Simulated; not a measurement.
Wires are cut from relaxed bulk AlAs (F-43m, 23.49 Å³/atom, gap on the mesh 1.50 eV); atoms and period are relaxed, and energies count from that bulk. Caps count from half an H2 molecule.

Method: DFT PBE, scalar-relativistic, plane waves, PAW.

Cutoff 420 eV, Gaussian smearing of 0.05 eV, energies at zero smearing, symmetry of each start kept, no spin polarisation.

```csv
start,atoms,k mesh,excess energy (eV per host atom),line energy (eV/Å),period (Å),gap on the mesh (eV)
"[110] wire, 12 host atoms a period with H caps",22,1×1×8,0.393,1.138,4.145,0.77
"[110] wire, 14 host atoms a period with H caps",26,1×1×8,0.381,1.268,4.206,0.86
```

Each run keeps its start's symmetry and one magnetic start, so lower states can exist.

Cost: 2 runs of about 7.4 core-minutes in all, on AMD EPYC 9R45 (Zen 5) (shared hosts).